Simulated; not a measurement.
## Calculated ¹⁷³Yb nuclear quadrupole resonance for LiYb₂Cl₅

Cell: a Materials Project structure (computed, not necessarily an observed phase), taken as it stands.

Space group C2/c (No. 15); a = 15.1622, b = 6.4864, c = 7.0744 Å, β = 95.45°.

```
site  Wyckoff  site symmetry       x       y       z
  Li       4d             -1  0.2500  0.7500  0.0000
  Yb       8f              1  0.3970  0.7278  0.4308
 Cl7       8f              1  0.4094  0.1176  0.5765
 Cl8       4e              2  0.5000  0.5643  0.7500
Cl10       8f              1  0.7813  0.0732  0.6823
```

One atom of each set is listed; the run and its k-mesh use a cell of 16 atoms with edges of 8.25, 8.25, 7.07 Å.

Computed with an electronic-structure code: DFT, r2SCAN, plane waves and PAW, scalar-relativistic, 500 eV cutoff, Γ-centred 5×5×4 k-points, Fermi–Dirac smearing 0.02 eV.

¹⁷³Yb: I = 5/2, Q = 2800 mb (year-2017 value). Static lattice, zero field.

(1) Predict the zero-field ¹⁷³Yb lines of each site.

Answers

(1) For I = 5/2 and η = 0 the lines are 3|C_Q|/20 and twice that; η pulls their ratio below 2. At large η the states mix, and weaker lines appear at sums of the main ones; lines under 5 % of the strongest are left out.

```tsv
site	atoms	V_zz (10²¹ V/m²)	C_Q (MHz)	η	line frequencies (MHz)
Yb	4	-8.48	-574	0.94	145.8, 153.3, 299.1
```

Without spin–orbit coupling the gradients at and beside Yb can be off by some per cent, at some sites by more.

The run behind this (16 atoms in its input) took 7.8 min (wall time) on one thread of Arm Neoverse N1. Command: `dft run input.yaml --threads 1 --pin off --max-ram 2560MiB --backend cpu --events-out ev --progress --plain --runs-dir out`. The host was shared, and the program was a development build.
